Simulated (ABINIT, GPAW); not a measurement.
This is a calculation of TaSeS for GPAW 26.7.0 (ASE script). Atoms were shifted at random by some hundredths of an Å from the given cell, which wasn't relaxed again for these runs. The cell comes from a database or a generator and needn't be the stable form of this composition.

Contents of run.py:

```python
from ase import Atoms
from ase.dft.bandgap import bandgap
from ase.io import write
from ase.units import GPa
from gpaw import GPAW, PW, setup_paths

setup_paths.insert(0, '.')

atoms = Atoms(['Ta', 'Se', 'S'],
              cell=[[3.4333277683, 0.0, 0.0],
                    [-1.7166638842, 2.9733490669, 0.0],
                    [0.0, 0.0, 6.39995]],
              scaled_positions=[[0.023178, 0.015818, 0.010896],
                                [0.660138, 0.334101, 0.746625],
                                [0.337111, 0.675477, 0.248532]],
              pbc=True)

calc = GPAW(mode=PW(600),
            xc='PBEsol',
            kpts={'size': (9, 9, 4), 'gamma': True},
            occupations={'name': 'fermi-dirac', 'width': 0.05},
            nbands=25,
            convergence={'density': 1e-05, 'energy': 1e-05},
            maxiter=150,
            txt='gpaw.txt')
atoms.calc = calc
energy = atoms.get_potential_energy()
forces = atoms.get_forces()
stress = atoms.get_stress()
calc.write('gs.gpw')
write('result.traj', atoms)
print(f'Energy: {energy:.6f} eV')
print('Forces (eV/A):')
print(forces.round(4))
print('Stress (GPa):', (stress / GPa).round(3))
print('Fermi level:', round(calc.get_fermi_level(), 4), 'eV')
print(f'Gap: {bandgap(calc)[0]:.4f} eV, direct: {bandgap(calc, direct=True)[0]:.4f} eV')
```

Potentials or basis: PAW data sets generated in the run's folder for this functional, pw.

Command:

```bash
$ gpaw-setup -f PBEsol S Se Ta
$ OMP_NUM_THREADS=1 python run.py
```

Translate it to ABINIT 10.8.3 (patched build). Potentials or basis there: PseudoDojo NC SR PBEsol v0.4.1 standard, cutoff 1170 eV.

As run (cutoffs and basis follow the program's own potentials, and thresholds, step limits or extra output files can differ):

run.abi

```
# Pseudopotentials
pp_dirpath "./"
pseudos "Ta.upf, Se.upf, S.upf"

# Structure
acell 3*1.0 Angstrom
rprim
     3.4333277683     0.0000000000     0.0000000000
    -1.7166638842     2.9733490669     0.0000000000
     0.0000000000     0.0000000000     6.3999500000
ntypat 3
znucl 73 34 16
natom 3
typat 1 2 3
xcart
     0.0524234817     0.0470324355     0.0697338552
     1.6929310059     0.9933988966     4.7783626688
    -0.0021544132     2.0084289077     1.5905923734 Angstrom
chkprim 0
chksymtnons 0
tolsym 1.0e-6

# Plane-wave basis
ecut 43.0

# k points
kptopt 1
ngkpt 9 9 4
nshiftk 1
shiftk 0.0 0.0 0.0

# Exchange and correlation
ixc -116133

# Bands and occupations
nband 22
occopt 3
tsmear 0.00183747

# SCF cycle
nstep 100
tolvrs 1.0e-10

# Output
iomode 3
prtwf 0
prtden 0
prteig 0
prtebands 0
```

Potentials or basis: PseudoDojo NC SR PBEsol v0.4.1 standard.

Run with:

```console
$ abinit run.abi > log 2>&1
```

Both were run:

|  | GPAW | ABINIT |
| --- | --- | --- |
| Pressure | -4.1 GPa | -4.2 GPa |
| Largest force | 0.611 eV/Å | 0.621 eV/Å |

The potentials hold 25 and 35 valence electrons a cell.

Pressure is positive in compression.

Wall times with 3 atoms in the input: PBEsol single point in GPAW, 2 min on one thread of Arm Neoverse V2. Each time covers all that its run computed. The hosts were shared, so the times are rough.
